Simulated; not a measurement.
# CdSeO3: field gradients at two levels of theory

Cell: a computed structure from the Materials Project (it need not be an observed phase), taken as it stands.

```cif
data_CdSeO3
_symmetry_space_group_name_H-M 'P2_1/c'
_symmetry_Int_Tables_number 14
_cell_length_a 5.7601
_cell_length_b 12.9340
_cell_length_c 8.6620
_cell_angle_alpha 90.000
_cell_angle_beta 101.448
_cell_angle_gamma 90.000
loop_
_atom_site_label
_atom_site_type_symbol
_atom_site_symmetry_multiplicity
_atom_site_Wyckoff_symbol
_atom_site_fract_x
_atom_site_fract_y
_atom_site_fract_z
Cd1 Cd 4 e 0.6218 0.7551 0.1485
Cd2 Cd 4 e 0.1836 0.5770 0.8885
Se9 Se 4 e 0.4168 0.9746 0.7675
Se10 Se 4 e 0.9723 0.3315 0.5192
O17 O 4 e 0.0323 0.3500 0.3358
O18 O 4 e 0.7586 0.2373 0.4952
O19 O 4 e 0.1588 0.9810 0.6332
O22 O 4 e 0.5384 0.4046 0.2747
O24 O 4 e 0.5975 0.5783 0.1525
O26 O 4 e 0.7742 0.7620 0.9144
```

One atom of each set is listed.

First run. Level of theory: DFT, PBE, plane waves and PAW, scalar-relativistic, 420 eV cutoff, Γ-centred 4×2×3 k-points, Fermi–Dirac smearing 0.02 eV.

```
site  V_zz (10²¹ V/m²)     η
 Cd1             -3.98  0.93
 Cd2             -5.48  0.56
 Se9             -32.3  0.03
Se10             -32.1  0.02
 O17             13.14  0.36
 O18             13.07  0.57
 O19             13.16  0.46
 O22             12.66  0.47
 O24             12.84  0.51
 O26             13.24  0.47
```

Second run. The same atoms and settings, except that the functional is r2SCAN and the cutoff is 500 eV.

(1) Given the first result, estimate the second.

## Answers

(1) 

```json
{"site": "Cd1", "V_zz": "-4.38", "η": "0.88", "change of V_zz": "-0.40"}
{"site": "Cd2", "V_zz": "-5.94", "η": "0.56", "change of V_zz": "-0.46"}
{"site": "Se9", "V_zz": "-34.1", "η": "0.03", "change of V_zz": "-1.78"}
{"site": "Se10", "V_zz": "-33.9", "η": "0.02", "change of V_zz": "-1.85"}
{"site": "O17", "V_zz": "13.90", "η": "0.29", "change of V_zz": "+0.76"}
{"site": "O18", "V_zz": "13.79", "η": "0.50", "change of V_zz": "+0.72"}
{"site": "O19", "V_zz": "13.87", "η": "0.40", "change of V_zz": "+0.71"}
{"site": "O22", "V_zz": "13.46", "η": "0.41", "change of V_zz": "+0.80"}
{"site": "O24", "V_zz": "13.64", "η": "0.44", "change of V_zz": "+0.80"}
{"site": "O26", "V_zz": "14.02", "η": "0.40", "change of V_zz": "+0.78"}
```

The largest change of V_zz is on Se10, from -32.1 to -33.9. In per cent, |V_zz| changes by +8 to +10 on Cd, +6 on Se, +5 to +6 on O (all sites that start above 0.5).

Without spin–orbit coupling (the program notes it for Cd) the gradients can shift by some per cent, and by up to a factor of two, as the program warns.
For the first run: The largest force is 0.5 eV/Å, so the atoms aren't at the calculated equilibrium and relaxing them would move these values.
For the second run: The largest force is 0.3 eV/Å, so the atoms aren't at the calculated equilibrium and relaxing them would move these values.

Of two timed runs behind this (inputs of 40 atoms), the shorter needed 4.8 min of wall time and the longer 8.4 min, on one thread of Arm Neoverse V2. Launch command: `dft run input.yaml --threads 1 --pin off --max-ram 3072MiB --backend cpu --events-out ev --progress --plain --runs-dir out`. The hosts were shared, so the times are rough. The program was a development build.
